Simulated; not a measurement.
## Stress against strain in NiO

```yaml
crystal:
  lattice:
    - [0.00000, 2.09131, 2.09131]
    - [2.09131, 0.00000, 2.09131]
    - [2.09131, 2.09131, 0.00000]
  atoms:
    - { symbol: Ni, position: [0.00000, 0.00000, 0.00000] }
    - { symbol: O, position: [0.50000, 0.50000, 0.50000] }
```

Atom numbers follow the list: Ni1, O2.

Conventional cell: a = 4.183 Å, b = 4.183 Å, c = 4.183 Å, α = 90.00°, β = 90.00°, γ = 90.00°. Ni (atom 1) has 6 O at 2.09 Å as nearest neighbours. O (atom 2) has 6 Ni at 2.09 Å as nearest neighbours.

The cell is COD entry 4320487, as deposited and not checked against the literature; nothing was relaxed.

Semilocal functionals without U often leave such compounds metallic or with too small a gap, and the real magnetic order may differ.

Other magnetic orders may lie lower; this is the state that the run reached.

These are results of DFT, PBE, all-electron LAPW, scalar-relativistic, not measurements.

Numerical set-up: a Γ-centred 17×17×17 k mesh, Fermi–Dirac smearing of 0.03 eV, basis error target 1 meV/atom, spin-polarised from start moments Ni1 1.5 μB.

The strain is applied along the Cartesian axes of the cell as listed (the other components stay zero). Fractional coordinates are held (clamped ions).

σ is the change of stress from the unstrained cell, whose pressure is 4.70 GPa (positive in compression); in σ tension is positive, so slopes are stress–strain coefficients at that pressure. In a metal the k mesh adds noise.

Only quantities that a quadratic follows smoothly over the whole series are listed; rougher ones are left out.

| εzz | σzz (GPa) | σxx (GPa) |
| --- | --- | --- |
| -0.0300 | -9.12 | -4.84 |
| -0.0100 | -2.61 | -1.53 |
| 0.0000 | 0.00 | 0.00 |
| 0.0100 | 2.29 | 1.48 |
| 0.0200 | 4.39 | 2.92 |
| 0.0300 | 6.40 | 4.32 |

Task: Fit the series and read off the stiffness at zero strain.

Result: Least-squares fits y = p0 + p1 x + p2 x² to the rows give σzz (GPa): p1 = 256, p2 = -1500; σxx (GPa): p1 = 152, p2 = -290. So C11 = 256 GPa and C12 = 152 GPa, which gives B = (C11 + 2 C12)/3 = 187 GPa.

Task: One run, at εzz = -0.0200, is withheld. Predict its row.

Result: The fits give -5.75, -3.16; the run gave -5.61, -3.14.

Time and hardware: 7 timed runs behind this (inputs of 2 atoms) needed 81 s to 1.9 min of wall time each (median 1.9 min), on one thread of Intel Xeon Platinum 8488C (Sapphire Rapids), where recorded. Launch command of the longest: `dft run input.yaml --threads 1 --pin off --max-ram 3072MiB --backend cpu --events-out ev --progress --plain --runs-dir out`. Some hosts were shared, and the program was a development build.
